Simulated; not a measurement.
Mg3Sb2:

```
CELL_PARAMETERS angstrom
4.58200 0.00000 0.00000
-2.29100 3.96813 0.00000
0.00000 0.00000 7.24400
ATOMIC_POSITIONS crystal
Sb 0.66667 0.33333 0.76500
Sb 0.33333 0.66667 0.23500
Mg 0.00000 0.00000 0.00000
Mg 0.66667 0.33333 0.37000
Mg 0.33333 0.66667 0.63000
```

| Property | Result |
| --- | --- |
| Program | unnamed code |
| Task | relaxation of cell and atoms |
| Functional | PBE |
| Potentials or basis | PseudoDojo stringent (PBE files) |
| Cutoff | 1361 eV |
| Density cutoff | 5442 eV |
| k mesh | 7 × 7 × 4 |
| Occupations | fermi-dirac, width 0.05 eV |
| Spin | no spin polarisation |

At the start: volume 26.34 Å³/atom.

Q: Where does the relaxation end?

A: It ends after 5 steps and the volume is 26.61 Å³/atom (+1.0 %); space group P-3m1 (No. 164, to 0.05 Å).

Step by step:
```
step  energy change (eV)  largest force (eV/Å)  volume (Å³)
   1              0.0000                0.4822       131.71
   2             -0.0113                0.3674       133.78
   3             -0.0376                0.0299       133.26
   4             -0.0379                0.0046       133.06
   5             -0.0382                0.0046       133.06
```

Final structure:
```xyz
5
Lattice="4.5971 0.0000 0.0000 -2.2985 3.9812 0.0000 0.0000 0.0000 7.2702" Properties=species:S:1:pos:R:3 pbc="T T T"
Sb    2.2985    1.3271    5.6307
Sb    0.0000    2.6541    1.6394
Mg    0.0000    0.0000    0.0000
Mg    2.2985    1.3271    2.6748
Mg    0.0000    2.6541    4.5953
```

Caveat: the plane-wave basis is chosen anew once the cell has moved, so the energies of steps on either side of that aren't comparable.

Time and hardware: the PBE cell relaxation behind this (5 atoms in its input) took 1.9 min (wall time) on 2 threads of Arm Neoverse V1, with a peak memory of 1.1 GiB. The command was `dft run input.yaml --threads 2 --pin off --max-ram 5632MiB --backend cpu --events-out ev --progress --plain --runs-dir out`. The host was shared with other jobs. The program was a development build.
